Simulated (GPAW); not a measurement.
TiAl3 in GPAW: the effect of target pressure

TiAl3:

```
CELL_PARAMETERS angstrom
3.95567 0.00000 0.00000
0.00000 3.95567 0.00000
0.00000 0.00000 3.95567
ATOMIC_POSITIONS crystal
Ti 0.00000 0.00000 0.00000
Al 0.00000 0.50000 0.50000
Al 0.50000 0.00000 0.50000
Al 0.50000 0.50000 0.00000
```

The cell comes from a database or a generator and needn't be the stable form of this composition.

Alike in all runs:

```yaml
Program: GPAW 26.7.0
Task: relaxation of cell and atoms
Functional: PBEsol
Potentials_or_basis: PAW data sets generated in the run's folder for this functional
Cutoff: 600 eV
Basis: pw
k_mesh: 7 × 7 × 7
Occupations: fermi-dirac, width 0.05 eV
Spin: no spin polarisation
```

Each run relaxes the cell or the atoms first.

```tsv
target pressure	target pressure	relaxed volume (Å³/atom)
0 GPa	-	15.41
2 GPa	2 GPa	?
5 GPa	5 GPa	14.79
10 GPa	10 GPa	14.29
20 GPa	20 GPa	13.46
30 GPa	30 GPa	12.81
```

**Question.** What does the run with target pressure 2 GPa give?

**Answer.** Relaxed volume 15.14 Å³/atom.

Worked out: In Murnaghan's law V^(-B') rises as a straight line in P. The other rows fit best with B' = 3.6, V0 = 15.41 Å³/atom and B0 = 114 GPa, which gives 15.15 Å³/atom at 2 GPa, against the run's 15.14.

Caveats: the real-space grid changes only in steps as the cell moves; the volume moved by over 15 % at a fixed basis, so the end points are rough (some runs).

Timing: 6 timed runs behind this (PBEsol cell relaxation; inputs of 4 atoms) took 39 to 68 s of wall time each (median 55 s), on one thread of Arm Neoverse V2. The hosts were shared, so the times are rough.
